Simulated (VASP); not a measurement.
Write the native input for VASP 6.6.1 that does the following.

```yaml
Task: relaxation of cell and atoms
Functional: PBE
Dispersion: D3(BJ)
Potentials_or_basis: VASP PAW PBE potentials, release 64 (Rb_sv, Cl)
Cutoff: 600 eV
k_mesh: 7 × 7 × 7
Occupations: fermi-dirac, width 0.05 eV
Spin: no spin polarisation
Further_INCAR_settings: ALGO = Normal; EDIFF = 1e-06; IBRION = 2; EDIFFG = -0.01; NSW = 40; ISIF = 3
```

The structure of RbCl lies in POSCAR:

```
RbCl
1.0
    3.9359705100      0.0000000000      0.0000000000
    0.0000000000      3.9359705100      0.0000000000
    0.0000000000      0.0000000000      3.9359705100
Rb Cl
1 1
Direct
    0.0000000000      0.0000000000      0.0000000000
    0.5000000000      0.5000000000      0.5000000000
```

Measurements of this composition are mostly on another form, of space group No. 225.

The input as run:

INCAR

```
PREC = Accurate ; ENCUT = 600
EDIFF = 1E-6 ; ISMEAR = -1
SIGMA = 0.05 ; LREAL = F
LASPH = T ; NELM = 100
ALGO = Normal ; ISIF = 3
LWAVE = F ; LCHARG = F
GGA = PE ; IVDW = 12
IBRION = 2 ; NSW = 40
EDIFFG = -0.01
```

KPOINTS

```
regular mesh
0
Gamma
  7 7 7
```

Potentials or basis: VASP PAW PBE potentials, release 64 (Rb_sv, Cl).

The run is started by

```bash
$ cat potpaw_PBE.64/Rb_sv/POTCAR potpaw_PBE.64/Cl/POTCAR > POTCAR
$ mpirun -np 1 vasp_std > vasp.out
```

Results of the run:

```json
{"Relaxed volume": "30.27 Å³/atom", "Relaxed cell": "a = 3.927 Å, b = 3.927 Å, c = 3.927 Å, α = 90.00°, β = 90.00°, γ = 90.00°", "Space group after relaxing (to 0.05 Å)": "Pm-3m (No. 221)", "Energy gained by relaxing": "0.1 meV/atom", "Ionic steps": "3", "Pressure after relaxing": "0.0 GPa", "Band gap on the k mesh": "5.02 eV, indirect (least direct gap 5.09 eV)", "Dispersion energy per atom": "-0.220 eV"}
```

Caveat: an odd mesh through Γ misses points on the zone boundary, where band edges often lie.

Run time: 16 s on 1 thread of AMD EPYC 9R45 (Zen 5), with other jobs on the host, peak memory 0.16 GiB.
